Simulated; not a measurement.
# KMnP, a database entry at a rescaled volume

```yaml
crystal:
  lattice:
    - [4.32330, 0.00000, 0.00000]
    - [0.00000, 4.32330, 0.00000]
    - [0.00000, 0.00000, 7.75463]
  atoms:
    - { symbol: Mn, position: [0.00000, 0.00000, 0.00000] }
    - { symbol: Mn, position: [0.50000, 0.50000, 0.00000] }
    - { symbol: K, position: [0.50000, 0.00000, 0.64400] }
    - { symbol: K, position: [0.00000, 0.50000, 0.35600] }
    - { symbol: P, position: [0.50000, 0.00000, 0.18800] }
    - { symbol: P, position: [0.00000, 0.50000, 0.81200] }
```

The numbers come from plane-wave PAW DFT: r2SCAN, no spin polarisation, 500 eV, 8×8×5 Γ-centred k points, fermi-dirac occupations (width 0.1 eV). Nothing was relaxed.

Task: What do density and ELF say about some of the short contacts?

Result: Mn–P at 2.61 Å: least valence density 0.33 e/Å³ and ELF 0.30 there. Mn–Mn at 3.06 Å: least valence density 0.17 e/Å³ and ELF 0.35 there. K–P at 3.32 Å: least valence density 0.07 e/Å³ and ELF 0.04 there. These are pseudo-fields; inside the PAW spheres they differ from the all-electron ones.

Task: Where is the largest force?

Result: The largest is on P6 (and as large on other atoms): 2.87 eV/Å, components (0.00, 0.00, 2.87). It makes 56° with the line to a nearest neighbour, Mn1 at 2.61 Å.

Task: What is the formation energy?

Result: 0.23 eV an atom against the elements' usual phases (free molecules for gases, crystals otherwise, with no correction for O₂ or N₂), so at this geometry it isn't bound against them. Relaxing would lower it.

Task: Metal or insulator?

Result: It is a metal, with about 8.4 states/eV a cell as the mean within 0.25 eV of the Fermi level, mostly Mn d (93 %).

Task: Which element gives electrons and which takes them?

Result: Bader charges in e: K +0.75, Mn +0.55, P -1.30. In the mean K gives up most and P takes most.

Task: Is the cell too large or too small?

Result: The pressure is -13.7 GPa (compression positive), so with the atoms held at these fractions the cell would first shrink; the forces are large, so a full relaxation may end otherwise. The principal stresses -15.4, -15.4, -10.4 GPa differ, so its shape would change too.

Origin: a database entry at a rescaled volume. Caveats: no spin polarisation, so a magnetic state may lie lower; forces this large suggest misplaced atoms in the database entry; atoms or cell far from equilibrium.

The run behind this (6 atoms in its input) took 1.7 min of wall time on one thread (processor not recorded). The program was a development build.
